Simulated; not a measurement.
Structure from Materials Project entry mp-22922 (possibly hypothetical), not relaxed further.

An input for AgCl: DFT, r2SCAN, all-electron LAPW, scalar-relativistic.

```yaml
crystal:
  lattice:
    - [0.0, 2.7726629968, 2.7726629968]
    - [2.7726629968, 0.0, 2.7726629968]
    - [2.7726629968, 2.7726629968, 0.0]
  atoms:
    - { symbol: Ag, position: [0.0, 0.0, 0.0] }
    - { symbol: Cl, position: [0.5, 0.5, 0.5] }
kpoints:
  mp_grid: { grid: [9, 9, 9] }
  band_path:
    path:
      - [0.0, 0.0, 0.0]
      - [0.5, 0.0, 0.5]
      - [0.625, 0.25, 0.625]
      - [0.375, 0.375, 0.75]
      - [0.0, 0.0, 0.0]
      - [0.5, 0.5, 0.5]
      - [0.5, 0.25, 0.75]
      - [0.5, 0.0, 0.5]
    npoints: 8
scf:
  occupations: { method: fermi_dirac, width: 0.01 }
hamiltonian:
  xc: r2scan
  pseudopotentials: { kind: all_electron, lapw: { basis_error: 0.0005 } }
output:
  forces: true
  stress: true
  eigenvalues: true
  populations: true
  dos: { projected: true, de: 0.2, e_range: [-14, 8] }
```

Set-up and iterations as logged by the program (the results part is left out, to be predicted):

```
Ag: projections on atomic orbitals take those of the free atom 1s2 2s2 2p6 3s2 3p6 3d10 4s2 4p6 4d10 5s1, of charge +0.00 (hamiltonian.pseudopotentials.projection_atoms)
Cl: projections on atomic orbitals take those of the free atom 1s2 2s2 2p6 3s2 3p5, of charge +0.00 (hamiltonian.pseudopotentials.projection_atoms)
LAPW: plane waves up to 7.725 Å⁻¹, error target 5.0e-4 eV per atom; small_component_spin mean_spin; Cl in spheres of 1.246 Å, 15 of its electrons in bands, Dirac shells []; Ag in spheres of 1.527 Å, 19 of its electrons in bands, Dirac shells []
Engine: dft
Pseudopotentials: kind: all_electron
Pseudopotential: Ag, LAPW, valence charge 19, Koelling and Harmon's equation, gaussian nucleus
Pseudopotential: Cl, LAPW, valence charge 15, Koelling and Harmon's equation, gaussian nucleus
Functional definition: r2SCAN
  parameter k0 = 0.174
  parameter k1 = 0.065
  parameter a1 = 4.9479
  exchange = r2scan_x(k0 = k0, k1 = k1, a1 = a1)
  correlation = r2scan_c
Crystal: 2 atoms, lattice volume = 42.631 Å³
Basis set: ecut = 227.37455541305022 eV, 331 PW (Γ), exchange–correlation at level 3
Bands: 21, of which v1, the nominal top of the filled ones, is band 17 counted from 1 (16 counted from 0)
Symmetry: 48 space group operations
Space group: Fm-3m (ITA 225), of the structure as read, at distance tolerance 3.5e-5 Å
k-points: 35 of 729
Non-local potential: Ag, projectors of the file, none
Non-local potential: Cl, projectors of the file, none
Initial density: superposition of atomic densities (chi_scale 0.1, normalization cell, long waves kept (reshape's long-wave potential 0.00 eV rms))
Initial wavefunctions: plane waves of lowest kinetic energy (no species holds an atomic orbital)
Functional: x = r2scan, c = r2scan; τ floored in thin density (d = 2e-4 eV/Å³)
iter 1 solved again at ethr=1.16e-3 eV; its pass at ethr=1.00e-1 eV (dr2=3.95e-1 eV) is discarded
SCF iter   1: F=—  HF=-157240.643070 eV  |F-HF|=—  |Δ(HF+E_count)|=         —  Δρ=2.16e-2  dr2=3.95e-1  dr2_τ=8.05e-2  ethr=1.16e-3  ⟨swp⟩=2.1  Hψ=4878  notcnv=0
iter 2 solved again at ethr=1.09e-5 eV; its pass at ethr=1.16e-3 eV (dr2=3.72e-3 eV) is discarded
SCF iter   2: F=—  HF=-157240.529658 eV  |F-HF|=—  |Δ(HF+E_count)|=   1.13e-1  Δρ=3.47e-3  dr2=3.71e-3  dr2_τ=9.91e-2  ethr=1.09e-5  ⟨swp⟩=2.1  Hψ=3996  notcnv=0
SCF iter   3: F=—  HF=-157240.526841 eV  |F-HF|=—  |Δ(HF+E_count)|=   2.82e-3  Δρ=3.03e-3  dr2=6.75e-3  dr2_τ=6.09e-3  ethr=1.09e-5  ⟨swp⟩=3.0  Hψ=2568  notcnv=0
SCF iter   4: F=—  HF=-157240.529937 eV  |F-HF|=—  |Δ(HF+E_count)|=         —  Δρ=1.39e-3  dr2=1.49e-3  dr2_τ=3.13e-3  ethr=1.09e-5  ⟨swp⟩=2.0  Hψ=2275  notcnv=0
the basis was enlarged: its passes take 942.9 KiB over the memory plan, 1 of 1 planned eigensolver slots
SCF iter   5: F=—  HF=-157240.530451 eV  |F-HF|=—  |Δ(HF+E_count)|=   5.15e-4  Δρ=2.67e-4  dr2=4.87e-5  dr2_τ=1.13e-4  ethr=4.38e-6  ⟨swp⟩=2.0  Hψ=2275  notcnv=0
SCF iter   6: F=—  HF=-157240.530509 eV  |F-HF|=—  |Δ(HF+E_count)|=   5.72e-5  Δρ=3.21e-5  dr2=5.08e-7  dr2_τ=7.55e-7  ethr=1.43e-7  ⟨swp⟩=2.1  Hψ=2138  notcnv=0
SCF iter   7: F=-157240.530500 eV  HF=-157240.530500 eV  |F-HF|=2.13e-8  |Δ(HF+E_count)|=   8.27e-6  Δρ=3.22e-6  dr2=2.02e-9  dr2_τ=9.56e-9  ethr=1.49e-9  ⟨swp⟩=3.0  Hψ=2450  notcnv=0
```

(1) What pressure will this run report?

(2) Is there a band gap?

## Answers

(1) 0.00 GPa (positive in compression).

(2) 1.48 eV, indirect from L (0.5, 0.5, 0.5) to Γ.

Timing: the run behind this (2 atoms in its input) needed 15 s of wall time on one thread (processor not recorded). The program was a development build.
